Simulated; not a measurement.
A 4-atom cell of CuRhO2 (R-3m) from a materials database, relaxed with r2SCAN. Space group R-3m (No. 166), trigonal; a = 3.085 Å, c = 17.023 Å in the conventional setting, 11.70 Å³ an atom. Around Cu lie 2 O at 1.83 Å; around Rh lie 6 O at 2.05 Å; around O lie 1 Cu at 1.83 Å and 3 Rh at 2.05 Å.

```
Cu Rh O
1.0
     1.54275    0.89071    5.67430
    -1.54275    0.89071    5.67430
     0.00000   -1.78141    5.67430
Cu Rh O
1 1 2
Direct
  0.00000 0.00000 0.00000
  0.50000 0.50000 0.50000
  0.89276 0.89276 0.89276
  0.10724 0.10724 0.10724
```

4 runs of the program on this cell differ in the functional (and in the settings that go with it). Levels are in eV from each run's valence top; v1 is the last filled band, c1 the first empty one.

Run A, mean stress -1.3 GPa (compression positive):

| point | v5 | v3 | v1 | c1 | c2 | c3 |
| --- | --- | --- | --- | --- | --- | --- |
| Γ | -2.53 | -2.08 | -1.11 | 3.79 | 4.46 | 4.46 |
| T | -2.40 | -1.41 | -0.70 | 4.18 | 4.18 | 5.18 |
| H₂ | -2.12 | -1.45 | 0.00 | 3.59 | 3.60 | 6.20 |

Run B, mean stress +2.7 GPa (compression positive):

| point | v5 | v3 | v1 | c1 | c2 | c3 |
| --- | --- | --- | --- | --- | --- | --- |
| Γ | -2.13 | -1.75 | -0.88 | 2.97 | 3.63 | 3.63 |
| T | -1.97 | -1.21 | -0.42 | 3.34 | 3.34 | 4.22 |
| H₂ | -1.80 | -1.31 | -0.01 | 2.74 | 2.77 | 5.38 |

Run C, mean stress -1.2 GPa (compression positive):

| point | v5 | v3 | v1 | c1 | c2 | c3 |
| --- | --- | --- | --- | --- | --- | --- |
| Γ | -2.55 | -2.11 | -1.14 | 4.56 | 5.24 | 5.24 |
| T | -2.43 | -1.41 | -0.72 | 4.96 | 4.96 | 5.97 |
| H₂ | -2.14 | -1.47 | 0.00 | 4.36 | 4.37 | 6.95 |

Run D, mean stress 0.0 GPa (compression positive):

| point | v5 | v3 | v1 | c1 | c2 | c3 |
| --- | --- | --- | --- | --- | --- | --- |
| Γ | -1.94 | -1.64 | -0.88 | 2.52 | 3.11 | 3.11 |
| T | -1.93 | -1.11 | -0.41 | 2.82 | 2.82 | 3.69 |
| H₂ | -1.67 | -1.25 | -0.01 | 2.24 | 2.27 | 4.99 |

**Question.** Match the runs to r2SCAN, HSE06, DDH-PBE0, PBE0.

**Answer.** A is HSE06, B is DDH-PBE0, C is PBE0, D is r2SCAN. In order of the gap: r2SCAN 0.99, DDH-PBE0 1.45, HSE06 2.25, PBE0 3.00 eV. The stress vanishes for r2SCAN, which relaxed the cell.

The values are computed, spin-unpolarised, and not measurements.

The runs are scalar-relativistic, without spin-orbit coupling.

The stress of a hybrid is loosely converged in these runs.

Run times: 8 timed runs behind this (inputs of 4 atoms) needed 5.5 s to 3 min of wall time each (median 75 s), on 2 threads of Arm Neoverse V2. Of these: PBE band structure, 5.5 s; r2SCAN single point, 11 s; PBE relaxation, 20 s; r2SCAN relaxation, 29 s; PBE0 single point, 2.7 min; HSE06 single point, 3 min. Launch command: `dft run input.yaml --threads 2 --pin off --max-ram 2211MiB --backend cpu --events-out ev --progress --plain --runs-dir out`. The times give a sense of scale, and aren't a controlled comparison. The hosts were shared with other jobs. The program was a development build.
